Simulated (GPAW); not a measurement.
The system is NiO.

```
CELL_PARAMETERS angstrom
0.00000 2.08590 2.08590
2.08590 0.00000 2.08590
2.08590 2.08590 0.00000
ATOMIC_POSITIONS crystal
Ni 0.00000 0.00000 0.00000
O 0.50000 0.50000 0.50000
```

```yaml
Program: GPAW 26.7.0
Task: relaxation of cell and atoms
Functional: PBEsol
Potentials_or_basis: PAW data sets generated in the run's folder for this functional
Cutoff: 800 eV
Basis: pw
k_mesh: 9 × 9 × 9
Occupations: fermi-dirac, width 0.05 eV
Spin: collinear spin, ferromagnetic start
Starting_moments: "[1.0, 0.0] μB"
```

At the start: pressure -4.5 GPa; volume 9.08 Å³/atom.

How do energy, volume and symmetry change on relaxing?

Over 4 steps the energy falls by 3.5 meV/atom and the volume is 8.87 Å³/atom (-2.3 %); space group Fm-3m (No. 225, to 0.05 Å); moment 1.09 μB per cell.

The path:
```
step  energy change (eV)  largest force (eV/Å)  pressure (GPa)  volume (Å³)
   1              0.0000                0.0000           -4.49        18.15
   2             -0.0028                0.0000           -3.65        18.05
   3             -0.0067                0.0000            1.04        17.64
   4             -0.0069                0.0000           -0.06        17.73
```

Final structure:
```
CELL_PARAMETERS angstrom
0.00000 2.06967 2.06967
2.06967 0.00000 2.06967
2.06967 2.06967 0.00000
ATOMIC_POSITIONS crystal
Ni 0.00000 0.00000 0.00000
O 0.50000 0.50000 0.50000
```

Caveat: each step starts from the last one's moments, so a moment once lost doesn't come back; the stock nickel data set gives pressures a few GPa off other programs; the real-space grid changes only in steps as the cell moves; a cell with one magnetic atom can't hold antiferromagnetic order, which such compounds often take.

Time and hardware: the PBEsol cell relaxation behind this (2 atoms in its input) took 2.2 min on one thread of Arm Neoverse V1. The host was shared, so the time is rough.
